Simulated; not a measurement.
K4V2O7 (C2/m) from a database structure at its r2SCAN geometry, run in a plane-wave code at 2 levels of theory. No spin polarisation and no zero-point or thermal motion.

The r2SCAN input:
```yaml
crystal:
  lattice:
    - [5.1637021321, -3.0990001057, 0.0017658925]
    - [5.1637021321, 3.0990001057, 0.0017658925]
    - [-1.51711122, 0.0, 7.0461470465]
  atoms:
    - { symbol: K, position: [0.3235107159, 0.3235107159, 0.3009564143] }
    - { symbol: K, position: [0.6764892841, 0.6764892841, 0.6990435857] }
    - { symbol: K, position: [0.0, 0.0, 0.5] }
    - { symbol: K, position: [0.0, 0.0, 0.0] }
    - { symbol: V, position: [0.3623192994, 0.3623192994, 0.7974887687] }
    - { symbol: V, position: [0.6376807006, 0.6376807006, 0.2025112313] }
    - { symbol: O, position: [0.2139419226, 0.2139419226, 0.8588259719] }
    - { symbol: O, position: [0.1581386705, 0.6019568747, 0.6709827041] }
    - { symbol: O, position: [0.7860580774, 0.7860580774, 0.1411740281] }
    - { symbol: O, position: [0.3980431253, 0.8418613295, 0.3290172959] }
    - { symbol: O, position: [0.6019568747, 0.1581386705, 0.6709827041] }
    - { symbol: O, position: [0.5, 0.5, 0.0] }
    - { symbol: O, position: [0.8418613295, 0.3980431253, 0.3290172959] }
kpoints:
  mp_grid: { grid: [6, 6, 4] }
  band_path:
    path:
      - [0.0, 0.0, 0.0]
      - [-0.3442057628, 0.3442057628, 0.0]
      - [-0.6557942372, -0.3442057628, 0.0]
      - [-0.5, -0.5, 0.0]
      - [-0.5, -0.5, 0.5]
      - [-0.6841611269, -0.3158388731, 0.5]
      - [-0.3158388731, 0.3158388731, 0.5]
      - [0.0, 0.0, 0.5]
      - [-0.5, 0.0, 0.5]
    npoints: 1
hamiltonian:
  xc: r2scan
scf:
  occupations: { method: fixed }
  n_extra_bands: 7
output:
  forces: true
  stress: true
  eigenvalues: true
```

Main results, then, where recorded, the levels near the gap in eV from the Fermi energy (columns number the bands from 0), one row a point of the path (Γ, C, C₂, Y₂, M₂, D, D₂, A, L₂):
```
Crystal: 13 atoms, lattice volume = 225.526 Å³
Symmetry: 4 space group operations
Space group: C2/m (ITA 12)
```
```
Basis set: ecut = 500 eV, 5727 PW (Γ)
k-points: 47 of 144
SCF 1 converged in 10 iterations: F = -15998.018013 eV  dr2 = 1.15e-8
Free energy (F): -15998.018013 eV
Fermi energy:    3.366199 eV
--- Forces (eV/Å), atoms counted from 1 ---
  atom   1  K       0.00028      0.00000    -0.00009
  atom   2  K     -0.00028      0.00000      0.00009
  atom   3  K       0.00000      0.00000      0.00000
  atom   4  K       0.00000      0.00000      0.00000
  atom   5  V     -0.00205      0.00000    -0.00050
  atom   6  V       0.00205      0.00000      0.00050
  atom   7  O       0.00015      0.00000    -0.00043
  atom   8  O       0.00032      0.00060    -0.00032
  atom   9  O     -0.00015      0.00000      0.00043
  atom  10  O     -0.00032      0.00060      0.00032
  atom  11  O       0.00032    -0.00060    -0.00032
  atom  12  O       0.00000      0.00000      0.00000
  atom  13  O     -0.00032    -0.00060      0.00032
--- Stress (GPa, compression-positive) ---
        0.007899       0.000000       0.002968
        0.000000       0.012263       0.000000
        0.002980       0.000000       0.012609
  P = ⅓ Tr σ = 0.0109 GPa (0.109 kbar)
```
```tsv
band_49	band_50	band_51	band_52	band_53	band_54
-0.232	-0.161	0.000	3.901	3.977	4.628
-0.409	-0.326	-0.169	3.984	4.120	4.532
-0.409	-0.326	-0.169	3.984	4.120	4.532
-0.425	-0.294	-0.167	3.866	4.181	4.484
-0.258	-0.223	-0.206	3.936	4.107	4.596
-0.367	-0.226	-0.205	4.000	4.057	4.652
-0.367	-0.226	-0.205	4.000	4.057	4.652
-0.479	-0.220	-0.040	4.029	4.060	4.603
-0.335	-0.272	-0.163	3.970	4.126	4.689
```

r2SCAN gives an indirect gap of 3.87 eV, from Γ to Y₂; the least direct gap is 3.90 eV at Γ. The lowest empty level at Γ lies only 35 meV higher, so the place of the conduction bottom isn't settled.

Task: In the first input these blocks are replaced (the band path and keys that only write files left aside):
```yaml
kpoints:
  mp_grid: { grid: [4, 4, 2] }
hamiltonian:
  xc: pbe0
```
What comes out?

Result:
```
Basis set: ecut = 420 eV, 4389 PW (Γ)
k-points: 14 of 32
SCF 1 stopped early in 5 iterations: F = -15960.452359 eV  dr2 = 2.22e-4
Exchange kernel: α = 0.2500, full range, Wigner–Seitz truncation, v(0) = 12612.3969 eV·Å³, q-mesh 4×4×2
SCF 2 stopped early in 9 iterations: F = -15961.410384 eV  dr2 = 1.36e-5
hybrid outer 1: dexx = +7.438e-2 eV, tail = 2.64e-4 eV
SCF 3 converged in 9 iterations: F = -15961.410132 eV  dr2 = 3.23e-9
hybrid outer 2: dexx = +5.521e-6 eV, tail = 1.21e-7 eV, Δε = 4.93e-3 eV, ΔF = 5.21e-2 eV/Å
SCF 4 converged in 3 iterations: F = -15961.410132 eV  dr2 = 1.88e-9
hybrid outer 3: dexx = +1.165e-8 eV, tail = 4.23e-9 eV, Δε = 2.67e-4 eV, ΔF = 6.68e-4 eV/Å
Free energy (F): -15961.410132 eV
Fermi energy:    2.272057 eV
--- Forces (eV/Å), atoms counted from 1 ---
  atom   1  K     -0.02134      0.00000      0.01007
  atom   2  K       0.02134      0.00000    -0.01007
  atom   3  K       0.00000      0.00000      0.00000
  atom   4  K       0.00000      0.00000      0.00000
  atom   5  V     -0.21591      0.00000    -0.31746
  atom   6  V       0.21591      0.00000      0.31746
  atom   7  O       0.65295      0.00000    -0.15569
  atom   8  O     -0.12980    -0.52274      0.35281
  atom   9  O     -0.65295      0.00000      0.15569
  atom  10  O       0.12980    -0.52274    -0.35281
  atom  11  O     -0.12980      0.52274      0.35281
  atom  12  O       0.00000      0.00000      0.00000
  atom  13  O       0.12980      0.52274    -0.35281
--- Stress (GPa, compression-positive) ---
       -1.057638       0.000000       0.526539
        0.000000      -1.046845       0.000000
        0.526540       0.000000      -0.412530
  P = ⅓ Tr σ = -0.8390 GPa (-8.390 kbar)
```
```tsv
band_49	band_50	band_51	band_52	band_53	band_54
-0.233	-0.187	0.000	5.887	5.976	6.702
-0.406	-0.356	-0.194	5.976	6.129	6.518
-0.406	-0.356	-0.194	5.976	6.129	6.518
-0.420	-0.325	-0.190	5.839	6.200	6.451
-0.287	-0.251	-0.189	5.915	6.118	6.665
-0.371	-0.238	-0.223	5.993	6.058	6.663
-0.371	-0.238	-0.223	5.993	6.058	6.663
-0.476	-0.250	-0.060	6.029	6.065	6.623
-0.343	-0.304	-0.174	5.958	6.139	6.687
```
PBE0 gives an indirect gap of 5.84 eV, from Γ to Y₂; the least direct gap is 5.89 eV at Γ. With the atoms held, the mean pressure is -0.8 GPa (compression positive). (The program warns that its thresholds are loose for a hybrid's stress.)

The hybrids run on coarser meshes, which limits their stresses and small splittings of levels.

Totals of different functionals can't be compared.

Wall-clock times with 13 atoms in the input: r2SCAN single point, 4.8 s; PBE band structure, 7.6 s; r2SCAN relaxation, 35 s; PBE relaxation, 62 s; PBE0 single point, 1.7 min. They ran on one NVIDIA H100 GPU, with 2 threads of AMD EPYC 7R13 (Zen 3). This isn't a like-for-like benchmark. The hosts were shared, so the times are rough. The program was a development build.
